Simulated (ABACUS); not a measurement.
# HgTe (Fm-3m) in ABACUS: a series of runs

The runs below take HgTe through equation of state, with PBE.

Everything below comes from runs of ABACUS 3.10.1. Logs are shortened: lines on timing, memory, paths and dates and some standing lists are left out, and cuts for length are marked.

### Step 1. Starting point

It takes space group Fm-3m (No. 225, cubic). Conventional cell: a = 6.360 Å, b = 6.360 Å, c = 6.360 Å, α = 90.00°, β = 90.00°, γ = 90.00°. Around Hg (site symmetry m-3m) lie 6 Te at 3.18 Å. Around Te (site symmetry m-3m) lie 6 Hg at 3.18 Å.

Measurements of this composition are mostly on another form, of space group No. 216.

### Step 2. Equation of state, PBE, 30.23 Å³/atom (volume scaled by 0.94)

File INPUT:

```
INPUT_PARAMETERS
suffix              HgTe
calculation         scf
basis_type          lcao
pseudo_dir          ./
orbital_dir         ./
symmetry            1
dft_functional      pbe
ecutwfc             100
pseudo_rcut         10
nspin               1
nbands              22
ks_solver           genelpa
smearing_method     fd
smearing_sigma      0.00367493
scf_thr             1e-07
scf_nmax            100
mixing_type         broyden
mixing_beta         0.7
cal_force           1
cal_stress          1
out_mul             1
```

File STRU:

```
ATOMIC_SPECIES
Hg 200.5920 Hg.upf
Te 127.6000 Te.upf

NUMERICAL_ORBITAL
Hg_confined-atom_7au_3s2p2d1f.orb
Te_confined-atom_8au_2s2p2d.orb

LATTICE_CONSTANT
1.8897261246

LATTICE_VECTORS
0.0000000000 3.1150838257 3.1150838257
3.1150838257 0.0000000000 3.1150838257
3.1150838257 3.1150838257 0.0000000000

ATOMIC_POSITIONS
Direct

Hg
0.0
1
0.0000000000 0.0000000000 0.0000000000 1 1 1

Te
0.0
1
0.5000000000 0.5000000000 0.5000000000 1 1 1
```

File KPT:

```
K_POINTS
0
Gamma
7 7 7 0 0 0
```

Potentials or basis: PseudoDojo NC SR 0.4.1 PBE standard, DZP LCAO (the cutoffs set its grid).

On the command line:

```bash
$ OMP_NUM_THREADS=1 mpirun -np 4 abacus > log
```

running log:

```text
ABACUS v3.10.1

               Atomic-orbital Based Ab-initio Computation at UStc

 ------------------------------------------------------------------------------------

 READING GENERAL INFORMATION
                           global_out_dir = OUT.HgTe/
                           global_in_card = INPUT
                               pseudo_dir = ./
[... 8 lines left out ...]

 READING ATOM TYPE 1
                               atom label = Hg
                      L=0, number of zeta = 3
                      L=1, number of zeta = 2
                      L=2, number of zeta = 2
                      L=3, number of zeta = 1
             number of atom for this type = 1

 READING ATOM TYPE 2
                               atom label = Te
                      L=0, number of zeta = 2
                      L=1, number of zeta = 2
                      L=2, number of zeta = 2
             number of atom for this type = 1

                        TOTAL ATOM NUMBER = 2
DIRECT COORDINATES
    atom                   x                   y                   z     mag                  vx                  vy                  vz
taud_Hg1            0.0000000000        0.0000000000        0.0000000000  0.0000        0.0000000000        0.0000000000        0.0000000000
taud_Te1            0.5000000000        0.5000000000        0.5000000000  0.0000        0.0000000000        0.0000000000        0.0000000000

                          Volume (Bohr^3) = 407.977
                             Volume (A^3) = 60.4559

 Lattice vectors: (Cartesian coordinate: in unit of a_0)
                   +0            +3.11508            +3.11508
             +3.11508                  +0            +3.11508
             +3.11508            +3.11508                  +0
 Reciprocal vectors: (Cartesian coordinate: in unit of 2 pi/a_0)
            -0.160509           +0.160509           +0.160509
            +0.160509           -0.160509           +0.160509
            +0.160509           +0.160509           -0.160509
 The esolver type has been set to : ksdft_lcao

                PAO radial cut off (Bohr) = 10

 Read in pseudopotential file is Hg.upf
                     pseudopotential type = NC
          exchange-correlation functional = PBE
                 nonlocal core correction = 1
                        valence electrons = 20
                                     lmax = 3
                           number of zeta = 4
                     number of projectors = 7
                           L of projector = 0
                           L of projector = 0
                           L of projector = 1
                           L of projector = 1
                           L of projector = 2
                           L of projector = 2
                           L of projector = 3
                PAO radial cut off (Bohr) = 10

 Read in pseudopotential file is Te.upf
                     pseudopotential type = NC
          exchange-correlation functional = PBE
                 nonlocal core correction = 1
                        valence electrons = 16
                                     lmax = 2
                           number of zeta = 3
[... 5 lines left out ...]
                           L of projector = 2
                           L of projector = 2
     initial pseudo atomic orbital number = 19

 SETUP THE ELECTRONS NUMBER
            electron number of element Hg = 20
      total electron number of element Hg = 20
            electron number of element Te = 16
      total electron number of element Te = 16
            AUTOSET number of electrons:  = 36
                           occupied bands = 18
                                   NLOCAL = 44
                                   NBANDS = 22
                                   NBANDS = 22
                                   NLOCAL = 44

%%%%%%%%%%%%%%%%%%%%%%%%%%%%%%%%%%%%%%%%%%%%%%%%%%%%%%%%%%%%%%%%%%%%%%%%%%%%%%%%%%%%%%%%%%%%%%%%%%%%%%%%%%
 Warning: the number of valence electrons in pseudopotential > 12 for Hg: [Xe] 4f14 5d10 6s2
 Warning: the number of valence electrons in pseudopotential > 6 for Te: [Kr] 4d10 5s2 5p4
 Pseudopotentials with additional electrons can yield (more) accurate outcomes, but may be less efficient.
 If you're confident that your chosen pseudopotential is appropriate, you can safely ignore this warning.
%%%%%%%%%%%%%%%%%%%%%%%%%%%%%%%%%%%%%%%%%%%%%%%%%%%%%%%%%%%%%%%%%%%%%%%%%%%%%%%%%%%%%%%%%%%%%%%%%%%%%%%%%%

 SETUP THE PLANE WAVE BASIS
 energy cutoff for charge/potential (unit:Ry) = 400
            fft grid for charge/potential = [ 54, 54, 54 ]
                        fft grid division = [ 2, 2, 2 ]
[... 36 lines left out ...]
                           ALPHA (DEGREE) = 60
                           BETA  (DEGREE) = 60
[... 8 lines left out ...]
                                    IBRAV = 3
                                  BRAVAIS = FACE CENTERED CUBIC
                       LATTICE CONSTANT A = 6.23017
Original cell was already a primitive cell.
                        ROTATION MATRICES = 48
[... 6 lines left out ...]
                                    nspin = 1
                   Input type of k points = Monkhorst-Pack(Gamma)
                                   nkstot = 343
                       right hand lattice = 1
(for reciprocal lattice: )
[... 8 lines left out ...]
                       right hand lattice = 1
                        ROTATION MATRICES = 48
                               nkstot_ibz = 20
K-POINTS REDUCTION ACCORDING TO SYMMETRY
     IBZ    DIRECT_X    DIRECT_Y    DIRECT_Z  WEIGHT  ibz2bz
       1  0.00000000  0.00000000  0.00000000  0.0029       0
       2  0.14285714  0.14285714  0.14285714  0.0233       1
       3  0.28571429  0.28571429  0.28571429  0.0233       2
       4  0.42857143  0.42857143  0.42857143  0.0233       3
       5  0.14285714  0.14285714  0.00000000  0.0175       8
       6  0.28571429  0.14285714  0.28571429  0.0700       9
[... 12 lines left out ...]
      19 -0.42857143  0.42857143  0.14285714  0.0700      74
      20 -0.28571429  0.42857143  0.28571429  0.0700      75

                               nkstot now = 20
[... K-POINTS DIRECT COORDINATES: 20 rows ...]

           k-point number in this process = 20
       minimum distributed K point number = 20
[... stars of the k points ...]

[... K-POINTS CARTESIAN COORDINATES: 20 rows ...]

[... K-POINTS DIRECT COORDINATES: 20 rows ...]

 SETUP PLANE WAVES FOR WAVE FUNCTIONS
     energy cutoff for wavefunc (unit:Ry) = 100
              fft grid for wave functions = [ 54, 54, 54 ]
                    number of plane waves = 8609
                         number of sticks = 559

 PARALLEL PW FOR WAVE FUNCTIONS
     PROC   COLUMNS(POT)             PW
        1            139           2152
        2            140           2152
        3            140           2153
        4            140           2152
 --------------- sum -------------------
        4            559           8609

 SET NONLOCAL PSEUDOPOTENTIAL PROJECTORS
 SET NONLOCAL PSEUDOPOTENTIAL PROJECTORS
 max number of nonlocal projetors among all species is 7

 -------------------------------------------
 SELF-CONSISTENT
 -------------------------------------------

 SETUP SEARCHING RADIUS FOR PROGRAM TO SEARCH ADJACENT ATOMS
                  longest orb rcut (Bohr) = 8
   longest nonlocal projector rcut (Bohr) = 2.3
                     search radius (Bohr) = 20.6
              searching radius is (Bohr)) = 20.6
         searching radius unit is (Bohr)) = 1.89
                         PeriodicBoundary = 1
                        Radius(unit:lat0) = 10.9
                                   glayer = [ 5, 5, 5 ]
                             glayer_minus = [ 4, 4, 4 ]

Find the coordinate range of the input atom(unit:lat0).
                                  min_tau = [ -24.9, -24.9, -24.9 ]
                                  max_tau = [ 28, 28, 28 ]
                                BoxNumber = [ 9, 9, 9 ]

 SETUP EXTENDED REAL SPACE GRID FOR GRID INTEGRATION
                          real space grid = [ 54, 54, 54 ]
                 big cell numbers in grid = [ 27, 27, 27 ]
             meshcell numbers in big cell = [ 2, 2, 2 ]
                        extended fft grid = [ 32, 32, 32 ]
                dimension of extened grid = [ 92, 92, 92 ]
                            UnitCellTotal = 125
              Atom number in sub-FFT-grid = 2
    Local orbitals number in sub-FFT-grid = 44
                                ParaV.nnr = 22642
                                 init_chg = atomic

 LCAO ALGORITHM --------------- ION=   1  ELEC=   1--------------------------------

 Density error is 0.0220592261863
----------------------------------------------------------
     Energy           Rydberg                 eV
----------------------------------------------------------
 E_KohnSham     -542.9365170229      -7387.0302837856
 E_Harris       -545.4152636249      -7420.7553614709
 E_Fermi        0.7458219306         10.1474279497
----------------------------------------------------------
[... 69 lines left out ...]
 Density error is 8.80908649354e-08
----------------------------------------------------------
     Energy           Rydberg                 eV
----------------------------------------------------------
 E_KohnSham     -542.9524384307      -7387.2469056521
 E_KS(sigma->0) -542.9521871152      -7387.2434863295
 E_Harris       -542.9524366012      -7387.2468807607
 E_band         -51.9867099252       -707.3154752561
 E_one_elec     -266.2628682790      -3622.6921744175
 E_Hartree      142.4059862268       1937.5328419945
 E_xc           -104.3918490353      -1420.3239716354
 E_Ewald        -314.7032047123      -4281.7567629484
 E_entropy(-TS) -0.0005026310        -0.0068386452
 E_descf        0.0000000000         0.0000000000
 E_exx          0.0000000000         0.0000000000
 E_Fermi        0.7509982994         10.2178560608
----------------------------------------------------------

 charge density convergence is achieved
 final etot is -7387.2469057 eV
 EFERMI = 10.217856061 eV

 STATE ENERGY(eV) AND OCCUPATIONS    NSPIN == 1
 1/20 kpoint (Cartesian) = 0.0000 0.0000 0.0000 (1711 pws)
       1       -104.590     0.00583090
       2       -52.8944     0.00583090
       3       -52.8944     0.00583090
       4       -52.8944     0.00583090
       5       -26.3715     0.00583090
       6       -26.3715     0.00583090
[... 134 lines left out ...]
      21        16.4332    1.44594e-55
      22        16.8784    1.96337e-59

[... levels at 14 further k points ...]

 correction force for each atom along direction 1 is 2.62962e-14
 correction force for each atom along direction 2 is -2.16447e-14
 correction force for each atom along direction 3 is 5.69190e-14
------------------------------------------------------------------------------------------
 TOTAL-FORCE (eV/Angstrom)
------------------------------------------------------------------------------------------
                       Hg1         0.0000000000         0.0000000000         0.0000000000
                       Te1         0.0000000000         0.0000000000         0.0000000000
------------------------------------------------------------------------------------------

----------------------------------------------------------------
 TOTAL-STRESS (KBAR)
----------------------------------------------------------------
       -12.9065523661        -0.0000000000        -0.0000000000
         0.0000000000       -12.9065523661        -0.0000000000
         0.0000000000         0.0000000000       -12.9065523661
----------------------------------------------------------------
 TOTAL-PRESSURE: -12.906552 KBAR

 --------------------------------------------
 !FINAL_ETOT_IS -7387.2469056520631057 eV
 --------------------------------------------
```

It took 4.9 s on 4 MPI ranks of AMD EPYC 7B13 (Zen 3), shared host; peak memory 0.52 GiB.

Results:

```yaml
Free_energy: -7387.2469 eV
Pressure: -1.3 GPa
Band_gap_on_the_k_mesh: none (metal or under the smearing width)
Mulliken_charges: Hg +0.35; Te -0.35 e
```

Caveat: the atomic orbitals were generated for these runs and aren't a published set; Mulliken charges move with the basis; the basis of atomic orbitals isn't converged, which shifts pressures, moduli and gaps.

### Step 3. Equation of state, PBE, 30.87 Å³/atom (volume scaled by 0.96)

INPUT is that of step 2.

Edit STRU of step 2 so:

```diff
@@ -12,5 +12,5 @@
 LATTICE_VECTORS
-0.0000000000 3.1150838257 3.1150838257
-3.1150838257 0.0000000000 3.1150838257
-3.1150838257 3.1150838257 0.0000000000
+0.0000000000 3.1370217585 3.1370217585
+3.1370217585 0.0000000000 3.1370217585
+3.1370217585 3.1370217585 0.0000000000
```

KPT is that of step 2.

Potentials or basis: PseudoDojo NC SR 0.4.1 PBE standard, DZP LCAO (the cutoffs set its grid).

On the command line:

```bash
$ OMP_NUM_THREADS=1 mpirun -np 4 abacus > log
```

It took 4.8 s on 4 MPI ranks of AMD EPYC 7B13 (Zen 3), shared host; peak memory 0.52 GiB.

Results (log left out):

```
Free energy            : -7387.2333 eV
Pressure               : -2.1 GPa
Band gap on the k mesh : none (metal or under the smearing width)
Mulliken charges       : Hg +0.35; Te -0.35 e
```

Caveat: the atomic orbitals were generated for these runs and aren't a published set; Mulliken charges move with the basis; the basis of atomic orbitals isn't converged, which shifts pressures, moduli and gaps.

### Step 4. Equation of state, PBE, 31.51 Å³/atom (volume scaled by 0.98)

INPUT is that of step 3.

Edit STRU of step 3 so:

```diff
@@ -12,5 +12,5 @@
 LATTICE_VECTORS
-0.0000000000 3.1370217585 3.1370217585
-3.1370217585 0.0000000000 3.1370217585
-3.1370217585 3.1370217585 0.0000000000
+0.0000000000 3.1586570750 3.1586570750
+3.1586570750 0.0000000000 3.1586570750
+3.1586570750 3.1586570750 0.0000000000
```

KPT is that of step 3.

On the command line:

```bash
$ OMP_NUM_THREADS=1 mpirun -np 4 abacus > log
```

Run time: 4.6 s. Hardware: 4 MPI ranks of AMD EPYC 7B13 (Zen 3), shared host; peak memory 0.52 GiB.

Results (log left out):

```yaml
Free_energy: -7387.2139 eV
Pressure: -2.7 GPa
Band_gap_on_the_k_mesh: none (metal or under the smearing width)
Mulliken_charges: Hg +0.35; Te -0.35 e
```

Caveat: the atomic orbitals were generated for these runs and aren't a published set; Mulliken charges move with the basis; the basis of atomic orbitals isn't converged, which shifts pressures, moduli and gaps.

### Step 5. Equation of state, PBE, 32.16 Å³/atom

INPUT is that of step 4.

Edit STRU of step 4 so:

```diff
@@ -12,5 +12,5 @@
 LATTICE_VECTORS
-0.0000000000 3.1586570750 3.1586570750
-3.1586570750 0.0000000000 3.1586570750
-3.1586570750 3.1586570750 0.0000000000
+0.0000000000 3.1800000000 3.1800000000
+3.1800000000 0.0000000000 3.1800000000
+3.1800000000 3.1800000000 0.0000000000
```

KPT is that of step 4.

On the command line:

```bash
$ OMP_NUM_THREADS=1 mpirun -np 4 abacus > log
```

It took 4.8 s on 4 MPI ranks of AMD EPYC 7B13 (Zen 3), shared host; peak memory 0.52 GiB.

Results (log left out):

```
Free energy            : -7387.1895 eV
Pressure               : -3.3 GPa
Band gap on the k mesh : none (metal or under the smearing width)
Mulliken charges       : Hg +0.36; Te -0.36 e
```

Caveat: the atomic orbitals were generated for these runs and aren't a published set; Mulliken charges move with the basis; the basis of atomic orbitals isn't converged, which shifts pressures, moduli and gaps.

### Step 6. Equation of state, PBE, 32.80 Å³/atom (volume scaled by 1.02)

INPUT is that of step 5.

Edit STRU of step 5 so:

```diff
@@ -12,5 +12,5 @@
 LATTICE_VECTORS
-0.0000000000 3.1800000000 3.1800000000
-3.1800000000 0.0000000000 3.1800000000
-3.1800000000 3.1800000000 0.0000000000
+0.0000000000 3.2010602164 3.2010602164
+3.2010602164 0.0000000000 3.2010602164
+3.2010602164 3.2010602164 0.0000000000
```

KPT is that of step 5.

Potentials or basis: PseudoDojo NC SR 0.4.1 PBE standard, DZP LCAO (the cutoffs set its grid).

On the command line:

```bash
$ OMP_NUM_THREADS=1 mpirun -np 4 abacus > log
```

It took 5 s on 4 MPI ranks of AMD EPYC 7B13 (Zen 3), shared host; peak memory 0.52 GiB.

Results (log left out):

- Free energy: -7387.1606 eV
- Pressure: -3.8 GPa
- Band gap on the k mesh: none (metal or under the smearing width)
- Mulliken charges: Hg +0.36; Te -0.36 e

Caveat: the atomic orbitals were generated for these runs and aren't a published set; Mulliken charges move with the basis; the basis of atomic orbitals isn't converged, which shifts pressures, moduli and gaps.

### Step 7. Equation of state, PBE, 33.44 Å³/atom (volume scaled by 1.04)

INPUT is that of step 6.

Edit STRU of step 6 so:

```diff
@@ -12,5 +12,5 @@
 LATTICE_VECTORS
-0.0000000000 3.2010602164 3.2010602164
-3.2010602164 0.0000000000 3.2010602164
-3.2010602164 3.2010602164 0.0000000000
+0.0000000000 3.2218469041 3.2218469041
+3.2218469041 0.0000000000 3.2218469041
+3.2218469041 3.2218469041 0.0000000000
```

KPT is that of step 6.

On the command line:

```bash
$ OMP_NUM_THREADS=1 mpirun -np 4 abacus > log
```

Wall time 5 s (4 MPI ranks of AMD EPYC 7B13 (Zen 3), shared host); peak memory 0.52 GiB.

Results (log left out):

```
Free energy            : -7387.1284 eV
Pressure               : -4.3 GPa
Band gap on the k mesh : none (metal or under the smearing width)
Mulliken charges       : Hg +0.36; Te -0.36 e
```

Caveat: the atomic orbitals were generated for these runs and aren't a published set; Mulliken charges move with the basis; the basis of atomic orbitals isn't converged, which shifts pressures, moduli and gaps.

### Step 8. Equation of state, PBE, 34.09 Å³/atom (volume scaled by 1.06)

INPUT is that of step 7.

Edit STRU of step 7 so:

```diff
@@ -12,5 +12,5 @@
 LATTICE_VECTORS
-0.0000000000 3.2218469041 3.2218469041
-3.2218469041 0.0000000000 3.2218469041
-3.2218469041 3.2218469041 0.0000000000
+0.0000000000 3.2423687753 3.2423687753
+3.2423687753 0.0000000000 3.2423687753
+3.2423687753 3.2423687753 0.0000000000
```

KPT is that of step 7.

On the command line:

```bash
$ OMP_NUM_THREADS=1 mpirun -np 4 abacus > log
```

Wall time 4.9 s (4 MPI ranks of AMD EPYC 7B13 (Zen 3), shared host); peak memory 0.52 GiB.

It converged, with:

* Free energy: -7387.0925 eV
* Pressure: -4.6 GPa
* Band gap on the k mesh: none (metal or under the smearing width)
* Mulliken charges: Hg +0.37; Te -0.37 e

Caveat: the atomic orbitals were generated for these runs and aren't a published set; Mulliken charges move with the basis; the basis of atomic orbitals isn't converged, which shifts pressures, moduli and gaps.

### Step 9. Equation of state, PBE

Potentials or basis: PseudoDojo NC SR 0.4.1 PBE standard, DZP LCAO (the cutoffs set its grid).

No new run: the results of the series are fitted here.

What came out:

```yaml
Equilibrium_volume: "29.32 Å³/atom (rough: see the caveat)"
Bulk_modulus: 47 GPa (rough)
```

Energy against volume, from the lowest point:
| volume (Å³/atom) | energy (meV/atom) |
| --- | --- |
| 30.228 | 0.00 |
| 30.871 | 6.78 |
| 31.514 | 16.51 |
| 32.157 | 28.71 |
| 32.801 | 43.17 |
| 33.444 | 59.24 |
| 34.087 | 77.18 |

Caveat: the atomic orbitals were generated for these runs and aren't a published set; the minimum lies near or beyond the end of the volumes run; the basis of atomic orbitals isn't converged, which shifts pressures, moduli and gaps. Spin-orbit coupling is left out, which matters for the levels of Hg, Te.
